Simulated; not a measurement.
HfScSi2 under changes of volume

One of the cells (17.398 Å³/atom); the others are scaled copies at fixed shape and fractional positions:

```
CELL_PARAMETERS angstrom
3.69710 0.00000 0.00000
0.00000 1.91559 4.91314
0.00000 -1.91559 4.91314
ATOMIC_POSITIONS crystal
Hf 0.50000 0.85965 0.85965
Sc 0.00000 0.14206 0.14206
Si 0.00000 0.41730 0.41730
Si 0.50000 0.58099 0.58099
```

The cell comes from a database or a generator and needn't be the stable form of this composition.

```yaml
Program: an electronic-structure code
Functional: PBE
Potentials_or_basis: built-in PAW
Cutoff: "420 eV (not typed: the program's choice for these potentials)"
k_mesh: 7 × 8 × 8
Occupations: fermi-dirac, width 0.05 eV
Spin: no spin polarisation
```

```tsv
volume (Å³/atom)	energy over the lowest point (meV/atom)	pressure (GPa)	largest force (eV/Å)
16.354	36.08	10.4	0.191
16.702	17.30	7.0	0.146
17.050	?	?	?
17.398	0.00	1.2	0.064
17.746	0.20	-1.3	0.035
18.094	5.54	-3.6	0.028
18.442	15.53	-5.6	0.041
```

Problem. What does the run at 17.050 Å³/atom give?

Solution. Energy over the lowest point 5.50 meV/atom; pressure 3.9 GPa; largest force 0.104 eV/Å.

Worked out: A Birch-Murnaghan fit of order 3 (a polynomial in V^(-2/3)) to the other rows has its minimum at 17.56 Å³/atom with B0 = V·E''(V) = 126 GPa and B' = 4.1 at fixed shape and positions, which overstates the stiffness. It gives 5.50 meV/atom at 17.050 Å³/atom, against the run's 5.50, and -dE/dV = 3.9 GPa, against 3.9.

Energies are extrapolated to zero smearing.

Cost: 7 timed runs behind this (PBE single point; inputs of 4 atoms) took 7.8 to 14 s of wall time each (median 11 s), on 2 threads of Arm Neoverse V1. Launch command: `dft run input.yaml --threads 2 --pin off --max-ram 5120MiB --backend cpu --events-out ev --progress --plain --runs-dir out`. The hosts were shared, and the program was a development build.
